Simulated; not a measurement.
Set up this calculation, as the native input.

```
Task                : single point
Functional          : PBE
Potentials or basis : built-in PAW
Cutoff              : 420 eV (not typed: the program's choice for these potentials)
k mesh              : 8 × 8 × 8
Occupations         : gaussian, width 0.03 eV
Spin                : no spin polarisation
```

The system is TePt.

```
Pt Te
1.0
     1.98157    1.14406    6.66103
    -1.98157    1.14406    6.66103
     0.00000   -2.28812    6.66103
Pt Te
2 2
Direct
  0.12967 0.12967 0.12967
  0.87033 0.87033 0.87033
  0.40200 0.40200 0.40200
  0.59800 0.59800 0.59800
```

These files were run (other wordings do the same):

input.yaml

```yaml
crystal:
  lattice:
    - [1.9815661262, 1.1440577364, 6.6610334788]
    - [-1.9815661262, 1.1440577364, 6.6610334788]
    - [0.0, -2.2881154728, 6.6610334788]
  atoms:
    - { symbol: Pt, position: [0.1296666667, 0.1296666667, 0.1296666667] }
    - { symbol: Pt, position: [0.8703333333, 0.8703333333, 0.8703333333] }
    - { symbol: Te, position: [0.402, 0.402, 0.402] }
    - { symbol: Te, position: [0.598, 0.598, 0.598] }
hamiltonian:
  xc: pbe
  pseudopotentials: { kind: paw }
kpoints:
  mp_grid: { grid: [8, 8, 8] }
scf:
  occupations: { method: gaussian, width: 0.03 }
output:
  forces: true
  stress: true
  eigenvalues: true
  write_density: true
  write_potential: true
  elf: true
  volumetric_format: npy
```

Potentials or basis: built-in PAW.

Run with:

```bash
$ dft run input.yaml --threads 2 --pin off --max-ram 5632MiB --backend cpu --events-out ev --progress --plain --runs-dir out
```

It gave:

The pressure is 5.0 GPa and the largest force is 0.354 eV/Å. The band gap on the k mesh is none (metal or under the smearing width).

Wall time 5.4 s on 2 threads of Intel(R) Xeon(R) Platinum 8488C (Sapphire Rapids) (shared host), peak memory 0.55 GiB.
